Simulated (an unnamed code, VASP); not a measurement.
## MgSb: VASP beside the unnamed code

```
Mg Sb
1.0
     0.00000    2.92106    2.92106
     2.92106    0.00000    2.92106
     2.92106    2.92106    0.00000
Mg Sb
1 1
Direct
  0.00000 0.00000 0.00000
  0.50000 0.50000 0.50000
```

Alike in both runs: functional PBE; dispersion D3(BJ); k mesh 12 × 12 × 12; occupations gaussian, width 0.1 eV; no spin polarisation.

The unnamed code relaxed the structure, and its values are those at the end. VASP's run is a single point on that final structure, the one shown.

|  | VASP | unnamed code |
| --- | --- | --- |
| version | VASP 6.6.1 | unnamed code |
| potentials or method | VASP PAW PBE potentials, release 64 (Mg, Sb) | scalar-relativistic, plane waves, PAW |
| plane-wave cutoff (eV) | 520 | 420 |
| valence electrons in the cell | 7 | 25 |

```csv
,VASP,unnamed code,unnamed code less VASP
gap on the k mesh at the Fermi level (eV),none,none,-
pressure (GPa),0.0,0.0,0.00
```

A gap of «none» marks a metal or a gap that the smearing closes. The two sets of potentials don't hold the same shells in valence.

Caveats: pairwise dispersion overbinds metals, which lowers pressure and volume. Spin-orbit coupling is left out, which matters for the levels of Sb.

Cost of the runs:

|  | VASP | unnamed code |
| --- | --- | --- |
| wall time | not given | 28 s |
| run on | 1 core | 1 thread |
| processor | Intel Xeon Platinum 8259CL (Skylake/Cascade Lake) | Arm Neoverse N1 |
| launch command | `mpirun -np 1 vasp_std > vasp.out` | `dft run input.yaml --threads 1 --pin off --max-ram 2560MiB --backend cpu --events-out ev --progress --plain --runs-dir out` |

Each run was timed once on a host shared with other jobs, which can slow it. The unnamed code's time covers its whole relaxation, of 5 steps. The unnamed code was a development build.
